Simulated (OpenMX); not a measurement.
# ZrH2 (Fm-3m) in OpenMX: reference runs

Reference runs on ZrH2: the cell as given and a disturbed copy.

Everything below comes from runs of OpenMX 3.8.5. Logs are shortened: lines on timing, memory, paths and dates and some standing lists are left out, and cuts for length are marked.

## Step 1: The structure

It takes space group Fm-3m (No. 225, cubic). Conventional cell: a = 4.818 Å, b = 4.818 Å, c = 4.818 Å, α = 90.00°, β = 90.00°, γ = 90.00°. Zr (site symmetry m-3m) has 8 H at 2.09 Å as nearest neighbours. H (site symmetry -43m) has 4 Zr at 2.09 Å as nearest neighbours.

The cell is a database's computed one.

## Step 2: Single point, PBE

ZrH2.dat

```
System.CurrrentDirectory             ./
System.Name                          ZrH2
DATA.PATH                            ./DFT_DATA13
level.of.stdout                      1
level.of.fileout                     0
Species.Number                       2
<Definition.of.Atomic.Species
  Zr  Zr7.0-s3p2d2           Zr_PBE13
  H   H6.0-s2p1              H_PBE13
Definition.of.Atomic.Species>

Atoms.Number                         3
Atoms.SpeciesAndCoordinates.Unit     FRAC
<Atoms.SpeciesAndCoordinates
    1  Zr    0.0000000000    0.0000000000    0.0000000000   6.000  6.000
    2  H     0.2500000000    0.2500000000    0.2500000000   0.500  0.500
    3  H     0.7500000000    0.7500000000    0.7500000000   0.500  0.500
Atoms.SpeciesAndCoordinates>

Atoms.UnitVectors.Unit               Ang
<Atoms.UnitVectors
     0.0000000000    2.4092250000    2.4092250000
     2.4092250000    0.0000000000    2.4092250000
     2.4092250000    2.4092250000    0.0000000000
Atoms.UnitVectors>

scf.XcType                           GGA-PBE
scf.SpinPolarization                 off
scf.ElectronicTemperature            580.226
scf.energycutoff                     400.0
scf.maxIter                          100
scf.EigenvalueSolver                 band
scf.Kgrid                            11 11 11
scf.Mixing.Type                      rmm-diisk
scf.Init.Mixing.Weight               0.05
scf.Min.Mixing.Weight                0.001
scf.Max.Mixing.Weight                0.3
scf.Mixing.History                   25
scf.Mixing.StartPulay                8
scf.criterion                        1.0e-8
scf.stress.tensor                    on
MD.Type                              nomd
```

Potentials or basis: OpenMX 2013 PBE set, Zr7.0-s3p2d2, H6.0-s2p1, grid cutoff 400 Ry.

The run is started by

```sh
$ openmx ZrH2.dat -nt 1 > ZrH2.std
```

ZrH2.out:

```text
Required cutoff energy (Ryd) for 3D-grids = 400.0000
      Used cutoff energy (Ryd) for 3D-grids = 437.4664, 437.4664, 437.4664
  Num. of grids of a-, b-, and c-axes = 35, 35, 35

  Num.Grid1.    35
  Num.Grid2.    35
  Num.Grid3.    35

  Cell_Volume =    188.737668688987 (Bohr^3)
  GridVol     =      0.004402044751 (Bohr^3)
  Cell vectors (bohr) of the grid cell (gtv)
    gtv_a =  0.000000000000,  0.130079288424,  0.130079288424
    gtv_b =  0.130079288424,  0.000000000000,  0.130079288424
    gtv_c =  0.130079288424,  0.130079288424,  0.000000000000
    |gtv_a| =  0.183959893873
    |gtv_b| =  0.183959893873
    |gtv_c| =  0.183959893873

***********************************************************

***********************************************************
                  SCF history at MD= 1
***********************************************************

   SCF=   1  NormRD=  1.000000000000  Uele= -13.211334120650
   SCF=   2  NormRD=  1.053640013819  Uele= -13.232763984509
   SCF=   3  NormRD=  1.017594656177  Uele= -13.241135796674
   SCF=   4  NormRD=  0.575931550791  Uele= -13.342364664257
   SCF=   5  NormRD=  0.331775687186  Uele= -13.384602122125
   SCF=   6  NormRD=  0.195980032185  Uele= -13.399688516001
   SCF=   7  NormRD=  0.118842253347  Uele= -13.403254343701
   SCF=   8  NormRD=  0.073815319761  Uele= -13.402499084370
   SCF=   9  NormRD=  0.005784281639  Uele= -13.393048025171
   SCF=  10  NormRD=  0.001276277289  Uele= -13.393261888709
   SCF=  11  NormRD=  0.000049051502  Uele= -13.393063919586
   SCF=  12  NormRD=  0.000001831959  Uele= -13.393062418599
   SCF=  13  NormRD=  0.000000185776  Uele= -13.393061580600
   SCF=  14  NormRD=  0.000000011139  Uele= -13.393061513947
   SCF=  15  NormRD=  0.000000001055  Uele= -13.393061510599

***********************************************************
        Total energy (Hartree) at MD = 1
***********************************************************

  Uele.        -13.393061510599

  Ukin.         15.690355554804
  UH0.        -574.097153024320
  UH1.           0.019011542746
  Una.         -28.178694965104
  Unl.           8.331785330221
  Uxc0.         -4.210813822248
  Uxc1.         -4.210813822248
  Ucore.       537.027520574792
  Uhub.          0.000000000000
  Ucs.           0.000000000000
  Uzs.           0.000000000000
  Uzo.           0.000000000000
  Uef.           0.000000000000
  UvdW           0.000000000000
  Utot.        -49.628802631357

  Note:
[... 19 lines left out ...]
  (see also PRB 72, 045121(2005) for the energy contributions)

  Chemical potential (Hartree)      -0.197372563893

***********************************************************
           Eigenvalues (Hartree) of SCF KS-eq.
***********************************************************

   Chemical Potential (Hatree) =  -0.19737256389277
   Number of States            =  13.99999999999994
   Eigenvalues
              Up-spin           Down-spin

   kloop=0
   k1=  -0.45454 k2=  -0.45455 k3=  -0.45454

    1   -2.00468584658475  -2.00468584658475
    2   -1.21582279533612  -1.21582279533612
    3   -1.19533694175501  -1.19533694175501
    4   -1.19533689839779  -1.19533689839779
    5   -0.47267791926709  -0.47267791926709
    6   -0.36614319034328  -0.36614319034328
    7   -0.20499229947797  -0.20499229947797
    8   -0.20499228512077  -0.20499228512077
    9   -0.07004569482834  -0.07004569482834
   10   -0.07004531183880  -0.07004531183880
   11    0.02556637929577   0.02556637929577
   12    0.04830395483720   0.04830395483720
   13    0.22617263819321   0.22617263819321
   14    0.29223027369612   0.29223027369612
   15    0.29223107024235   0.29223107024235
   [... 14 higher levels ...]

   kloop=1
   k1=  -0.45454 k2=  -0.45455 k3=  -0.36363

    1   -2.00466256770100  -2.00466256770100
    2   -1.21457396137788  -1.21457396137788
    3   -1.19635989803054  -1.19635989803054
    4   -1.19583537912337  -1.19583537912337
    5   -0.46753706074942  -0.46753706074942
    6   -0.37399363321800  -0.37399363321800
    7   -0.21543662241017  -0.21543662241017
    8   -0.19701883606861  -0.19701883606861
    9   -0.08101396473463  -0.08101396473463
   10   -0.06701996265363  -0.06701996265363
   11    0.03579245333513   0.03579245333513
   12    0.06420390463891   0.06420390463891
   13    0.19156072929138   0.19156072929138
   14    0.27178410167615   0.27178410167615
   15    0.35149171553083   0.35149171553083
   [... 14 higher levels ...]

   [... 663 further k-points ...]

   kloop=665
   k1=   0.00000 k2=  -0.00000 k3=   0.00000

    1   -2.00754174940195  -2.00754174940195
    2   -1.19277441004863  -1.19277441004863
    3   -1.19266762611455  -1.19266762611455
    4   -1.19266758847208  -1.19266758847208
    5   -0.55267753489221  -0.55267753489221
    6   -0.24093854125644  -0.24093854125644
    7   -0.20998123026792  -0.20998123026792
    8   -0.20961134468124  -0.20961134468124
    9   -0.20961133671477  -0.20961133671477
   10   -0.11616847336398  -0.11616847336398
   11   -0.11616846496041  -0.11616846496041
   12    0.26386964717896   0.26386964717896
   13    0.46207802796171   0.46207802796171
   14    0.46207808763112   0.46207808763112
   15    0.46207810461062   0.46207810461062
   [... 14 higher levels ...]

***********************************************************
                   Mulliken populations
***********************************************************

  Total spin moment (muB)   0.000000000

                    Up spin      Down spin     Sum           Diff
      1   Zr      5.681832003  5.681832003  11.363664006   0.000000000
      2    H      0.659083998  0.659083998   1.318167997   0.000000000
      3    H      0.659083998  0.659083998   1.318167997   0.000000000

 Sum of MulP: up   =     7.00000 down          =     7.00000
              total=    14.00000 ideal(neutral)=    14.00000

  Decomposed Mulliken populations

    1   Zr          Up spin      Down spin     Sum           Diff
            multiple
  s           0    0.998182779  0.998182779   1.996365558   0.000000000
   sum over m      0.998182779  0.998182779   1.996365558   0.000000000
  s           1    0.150696252  0.150696252   0.301392503   0.000000000
   sum over m      0.150696252  0.150696252   0.301392503   0.000000000
  s           2   -0.005322427 -0.005322427  -0.010644854   0.000000000
   sum over m     -0.005322427 -0.005322427  -0.010644854   0.000000000
   sum over m+mul  1.143556603  1.143556603   2.287113207   0.000000000
  px          0    0.992556630  0.992556630   1.985113260   0.000000000
  py          0    0.992556611  0.992556611   1.985113223   0.000000000
  pz          0    0.992556594  0.992556594   1.985113189   0.000000000
   sum over m      2.977669836  2.977669836   5.955339671   0.000000000
  px          1    0.082631134  0.082631134   0.165262269   0.000000000
  py          1    0.082630902  0.082630902   0.165261804   0.000000000
  pz          1    0.082630913  0.082630913   0.165261827   0.000000000
   sum over m      0.247892950  0.247892950   0.495785900   0.000000000
   sum over m+mul  3.225562786  3.225562786   6.451125571   0.000000000
  d3z^2-r^2   0    0.309414850  0.309414850   0.618829700   0.000000000
  dx^2-y^2    0    0.309415585  0.309415585   0.618831171   0.000000000
  dxy         0    0.245654580  0.245654580   0.491309159   0.000000000
  dxz         0    0.245654668  0.245654668   0.491309336   0.000000000
  dyz         0    0.245655438  0.245655438   0.491310876   0.000000000
   sum over m      1.355795121  1.355795121   2.711590242   0.000000000
  d3z^2-r^2   1   -0.010017855 -0.010017855  -0.020035711   0.000000000
  dx^2-y^2    1   -0.010017926 -0.010017926  -0.020035851   0.000000000
  dxy         1   -0.007682240 -0.007682240  -0.015364479   0.000000000
  dxz         1   -0.007682238 -0.007682238  -0.015364476   0.000000000
  dyz         1   -0.007682248 -0.007682248  -0.015364497   0.000000000
   sum over m     -0.043082507 -0.043082507  -0.086165014   0.000000000
   sum over m+mul  1.312712614  1.312712614   2.625425228   0.000000000

    2    H          Up spin      Down spin     Sum           Diff
            multiple
  s           0    0.582225438  0.582225438   1.164450876   0.000000000
   sum over m      0.582225438  0.582225438   1.164450876   0.000000000
  s           1   -0.004128749 -0.004128749  -0.008257498   0.000000000
   sum over m     -0.004128749 -0.004128749  -0.008257498   0.000000000
   sum over m+mul  0.578096689  0.578096689   1.156193377   0.000000000
  px          0    0.026995837  0.026995837   0.053991673   0.000000000
  py          0    0.026995736  0.026995736   0.053991472   0.000000000
  pz          0    0.026995738  0.026995738   0.053991475   0.000000000
   sum over m      0.080987310  0.080987310   0.161974620   0.000000000
   sum over m+mul  0.080987310  0.080987310   0.161974620   0.000000000

    3    H          Up spin      Down spin     Sum           Diff
            multiple
  s           0    0.582225438  0.582225438   1.164450876   0.000000000
   sum over m      0.582225438  0.582225438   1.164450876   0.000000000
  s           1   -0.004128749 -0.004128749  -0.008257498   0.000000000
   sum over m     -0.004128749 -0.004128749  -0.008257498   0.000000000
   sum over m+mul  0.578096689  0.578096689   1.156193377   0.000000000
  px          0    0.026995837  0.026995837   0.053991673   0.000000000
  py          0    0.026995736  0.026995736   0.053991472   0.000000000
  pz          0    0.026995738  0.026995738   0.053991475   0.000000000
   sum over m      0.080987310  0.080987310   0.161974620   0.000000000
   sum over m+mul  0.080987310  0.080987310   0.161974620   0.000000000

***********************************************************
       xyz-coordinates (Ang) and forces (Hartree/Bohr)
***********************************************************

<coordinates.forces
  3
    1    Zr     0.00000   0.00000   0.00000  -0.000000000003  0.000000000000 -0.000000000000
    2     H     1.20461   1.20461   1.20461   0.000068542884  0.000068578798  0.000065537774
    3     H     3.61384   3.61384   3.61384  -0.000068542882 -0.000068578798 -0.000065537774
coordinates.forces>

***********************************************************
       Fractional coordinates of the final structure
***********************************************************

     1     Zr     0.00000000000000   0.00000000000000   0.00000000000000
     2      H     0.25000000000000   0.25000000000000   0.25000000000000
     3      H     0.75000000000000   0.75000000000000   0.75000000000000
```

Wall time 70 s (1 thread of Arm Neoverse V2, shared host); peak memory 0.67 GiB.

Results:

| Property | Result |
| --- | --- |
| Free energy | -1350.4827 eV |
| Pressure | 0.4 GPa |
| Band gap on the k mesh | none (metal or under the smearing width) |
| Mulliken charges | Zr +0.64; H -0.32 e |

Caveat: Mulliken charges move with the basis; the basis of atomic orbitals isn't converged, which shifts pressures, moduli and gaps.

## Step 3: Single point, PBE (atoms moved at random, drawn with an rms of 0.05 Å)

Edit ZrH2.dat of step 2 so:

```diff
@@ -4,3 +4,3 @@
 level.of.stdout                      1
-level.of.fileout                     0
+level.of.fileout                     1
 Species.Number                       2
@@ -14,5 +14,5 @@
 <Atoms.SpeciesAndCoordinates
-    1  Zr    0.0000000000    0.0000000000    0.0000000000   6.000  6.000
-    2  H     0.2500000000    0.2500000000    0.2500000000   0.500  0.500
-    3  H     0.7500000000    0.7500000000    0.7500000000   0.500  0.500
+    1  Zr    0.0090770000   -0.0109420000   -0.0061940000   6.000  6.000
+    2  H     0.2495050000    0.2550630000    0.2503180000   0.500  0.500
+    3  H     0.7577470000    0.7495650000    0.7326900000   0.500  0.500
 Atoms.SpeciesAndCoordinates>
```

Potentials or basis: OpenMX 2013 PBE set, Zr7.0-s3p2d2, H6.0-s2p1, grid cutoff 400 Ry.

The run is started by

```sh
$ openmx ZrH2.dat -nt 1 > ZrH2.std
```

ZrH2.out:

```text
Required cutoff energy (Ryd) for 3D-grids = 400.0000
      Used cutoff energy (Ryd) for 3D-grids = 437.4664, 437.4664, 437.4664
  Num. of grids of a-, b-, and c-axes = 35, 35, 35

  Num.Grid1.    35
  Num.Grid2.    35
  Num.Grid3.    35

  Cell_Volume =    188.737668688987 (Bohr^3)
  GridVol     =      0.004402044751 (Bohr^3)
  Cell vectors (bohr) of the grid cell (gtv)
    gtv_a =  0.000000000000,  0.130079288424,  0.130079288424
    gtv_b =  0.130079288424,  0.000000000000,  0.130079288424
    gtv_c =  0.130079288424,  0.130079288424,  0.000000000000
    |gtv_a| =  0.183959893873
    |gtv_b| =  0.183959893873
    |gtv_c| =  0.183959893873

***********************************************************

***********************************************************
                  SCF history at MD= 1
***********************************************************

   SCF=   1  NormRD=  1.000000000000  Uele= -13.212176005199
   SCF=   2  NormRD=  1.055106380441  Uele= -13.233553474427
   SCF=   3  NormRD=  1.019056117606  Uele= -13.241891808645
   SCF=   4  NormRD=  0.576655786386  Uele= -13.342868001582
   SCF=   5  NormRD=  0.332124286940  Uele= -13.384950859427
   SCF=   6  NormRD=  0.196145559082  Uele= -13.399943655621
   SCF=   7  NormRD=  0.118919957705  Uele= -13.403453710926
   SCF=   8  NormRD=  0.073851099222  Uele= -13.402665722632
   SCF=   9  NormRD=  0.005787924415  Uele= -13.393171868263
   SCF=  10  NormRD=  0.001278309446  Uele= -13.393385327374
   SCF=  11  NormRD=  0.000049441076  Uele= -13.393186388948
   SCF=  12  NormRD=  0.000008327115  Uele= -13.393185229865
   SCF=  13  NormRD=  0.000000499203  Uele= -13.393184430266
   SCF=  14  NormRD=  0.000000102917  Uele= -13.393184254666
   SCF=  15  NormRD=  0.000000008284  Uele= -13.393184219339
   SCF=  16  NormRD=  0.000000000740  Uele= -13.393184215048

***********************************************************
        Total energy (Hartree) at MD = 1
***********************************************************

  Uele.        -13.393184215048

  Ukin.         15.691581606497
  UH0.        -574.096083088771
  UH1.           0.019069244390
  Una.         -28.180717047874
  Unl.           8.332091878626
[... 131 lines left out ...]
  px          0    0.992513550  0.992513550   1.985027100   0.000000000
  py          0    0.992496384  0.992496384   1.984992767   0.000000000
  pz          0    0.992494643  0.992494643   1.984989286   0.000000000
   sum over m      2.977504577  2.977504577   5.955009153   0.000000000
  px          1    0.082686307  0.082686307   0.165372614   0.000000000
  py          1    0.082614126  0.082614126   0.165228253   0.000000000
  pz          1    0.082605203  0.082605203   0.165210406   0.000000000
   sum over m      0.247905636  0.247905636   0.495811273   0.000000000
   sum over m+mul  3.225410213  3.225410213   6.450820426   0.000000000
  d3z^2-r^2   0    0.309051785  0.309051785   0.618103570   0.000000000
  dx^2-y^2    0    0.309169417  0.309169417   0.618338835   0.000000000
  dxy         0    0.245625031  0.245625031   0.491250063   0.000000000
  dxz         0    0.245700352  0.245700352   0.491400704   0.000000000
  dyz         0    0.246356438  0.246356438   0.492712876   0.000000000
   sum over m      1.355903023  1.355903023   2.711806047   0.000000000
  d3z^2-r^2   1   -0.010049459 -0.010049459  -0.020098918   0.000000000
  dx^2-y^2    1   -0.010043385 -0.010043385  -0.020086771   0.000000000
  dxy         1   -0.007656754 -0.007656754  -0.015313509   0.000000000
  dxz         1   -0.007654484 -0.007654484  -0.015308967   0.000000000
  dyz         1   -0.007651260 -0.007651260  -0.015302519   0.000000000
   sum over m     -0.043055342 -0.043055342  -0.086110684   0.000000000
   sum over m+mul  1.312847681  1.312847681   2.625695363   0.000000000

    2    H          Up spin      Down spin     Sum           Diff
            multiple
  s           0    0.581991263  0.581991263   1.163982526   0.000000000
   sum over m      0.581991263  0.581991263   1.163982526   0.000000000
  s           1   -0.004116656 -0.004116656  -0.008233312   0.000000000
   sum over m     -0.004116656 -0.004116656  -0.008233312   0.000000000
   sum over m+mul  0.577874607  0.577874607   1.155749214   0.000000000
  px          0    0.027140409  0.027140409   0.054280818   0.000000000
  py          0    0.027005582  0.027005582   0.054011163   0.000000000
  pz          0    0.027027283  0.027027283   0.054054566   0.000000000
   sum over m      0.081173273  0.081173273   0.162346546   0.000000000
   sum over m+mul  0.081173273  0.081173273   0.162346546   0.000000000

    3    H          Up spin      Down spin     Sum           Diff
            multiple
  s           0    0.582095664  0.582095664   1.164191328   0.000000000
   sum over m      0.582095664  0.582095664   1.164191328   0.000000000
  s           1   -0.004120562 -0.004120562  -0.008241123   0.000000000
   sum over m     -0.004120562 -0.004120562  -0.008241123   0.000000000
   sum over m+mul  0.577975102  0.577975102   1.155950205   0.000000000
  px          0    0.026983278  0.026983278   0.053966555   0.000000000
  py          0    0.027059904  0.027059904   0.054119809   0.000000000
  pz          0    0.027028001  0.027028001   0.054056002   0.000000000
   sum over m      0.081071183  0.081071183   0.162142366   0.000000000
   sum over m+mul  0.081071183  0.081071183   0.162142366   0.000000000

***********************************************************
       xyz-coordinates (Ang) and forces (Hartree/Bohr)
***********************************************************

<coordinates.forces
  3
    1    Zr     4.77717   2.41617   2.40473   0.003897086118 -0.003154890483  0.003030533865
    2     H     1.21758   1.20419   1.21562  -0.004858671647  0.000585426197 -0.001125919824
    3     H     3.57109   3.59080   3.63145   0.001003084845  0.002550984971 -0.001889279136
coordinates.forces>

***********************************************************
       Fractional coordinates of the final structure
***********************************************************

     1     Zr     0.00907700000000   0.98905800000000   0.99380600000000
     2      H     0.24950500000000   0.25506300000000   0.25031800000000
     3      H     0.75774700000000   0.74956500000000   0.73269000000000
```

ZrH2.std:

```text
*******************************************************
 Welcome to OpenMX   Ver. 3.8.5
 Copyright (C), 2002-2014, T. Ozaki
 OpenMX comes with ABSOLUTELY NO WARRANTY.
 This is free software, and you are welcome to
 redistribute it under the constitution of the GNU-GPL.
*******************************************************
[... 225 lines left out ...]
  Uzs   =       0.000000000000
  Uzo   =       0.000000000000
  Uef   =       0.000000000000
  UvdW  =       0.000000000000
  Utot  =     -49.628433036516

*******************************************************
             MD or geometry opt. at MD = 1
*******************************************************

outputting data on grids to files...

The calculation was normally finished.
```

Run time: 73 s. Hardware: 1 thread of Arm Neoverse V2, shared host; peak memory 0.67 GiB.

What came out:

- Free energy: -1350.4725 eV
- Pressure: 0.5 GPa
- Largest force: 0.301 eV/Å
- Band gap on the k mesh: none (metal or under the smearing width)
- Mulliken charges: Zr +0.64; H -0.32 e

Forces on the atoms (eV/Å):
```
Zr   0.200 -0.162  0.156
H   -0.250  0.030 -0.058
H    0.052  0.131 -0.097
```

Caveat: Mulliken charges move with the basis; the basis of atomic orbitals isn't converged, which shifts pressures, moduli and gaps.
